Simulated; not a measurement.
NbRh (P4/mmm), a vibration from a frozen displacement

Theory: DFT LDA, scalar-relativistic, plane waves, PAW. The runs took a 420 eV cutoff, a Γ-centred 16×16×12 mesh and Gaussian smearing (0.15 eV). No spin polarisation. Energies are free energies at this smearing, counted from the undisturbed cell; pressure is positive in compression.

Reference structure (as given, not relaxed at this level; it stands at -5.7 GPa, and it needn't be the usual structure):

```
CELL_PARAMETERS angstrom
2.84200 0.00000 0.00000
0.00000 2.84200 0.00000
0.00000 0.00000 3.80900
ATOMIC_POSITIONS crystal
Nb 0.00000 0.00000 0.00000
Rh 0.50000 0.50000 0.50000
```

Every Rh atom is moved by x along the Cartesian unit vector (1.000, 0.000, 0.000); the cell and all other atoms stay fixed. The cell's volume is 30.77 Å³; the moved atoms weigh 102.906 u together and the others 92.906 u.

```
  x (Å)  ΔE (meV/cell) total force on the moved atoms along the move (eV/Å) pressure (GPa)
-0.1000          19.90                                                0.4006         -5.2169
-0.0500           4.95                                                0.1984         -5.5977
 0.0000           0.00                                                0.0000         -5.7241
 0.0250           1.24                                               -0.0989         -5.6925
 0.0750          11.16                                               -0.2988         -5.4392
```

What frequency belongs to this motion?

The force constant is k = −dF/dx = 3.960 eV/Å², from the parabola through x = -0.0500, 0 and 0.0250. In every cell the moved atoms swing against the rest, so the mass is μ = m₁m₂/(m₁ + m₂) = 48.825 u, and ν̃ = 521.5 cm⁻¹ × √(|k|/μ) = 149 cm⁻¹, at this cell's pressure of -5.7 GPa. To first order in x, and within 1 %, the force on every atom lies along the move and, within each of the two groups, in proportion to the atom's mass, so this is itself a mode at the zone centre of this cell.

How far does the harmonic law reach?

At x = -0.100 Å, kx²/2 = 19.80 meV against the computed 19.90 meV (+0.5 %): the well is still close to harmonic there.

In a metal these slopes depend on the k mesh and the smearing.

Timing: 5 of the runs behind this (LDA single point; inputs of 2 atoms) took 6.4 to 19 s of wall time each (median 17 s), on one thread (processor not recorded). Launch command: `dft run input.yaml --threads 1 --pin off --max-ram 1228MiB --backend cpu --events-out ev --progress --plain --runs-dir out`. The program was a development build.
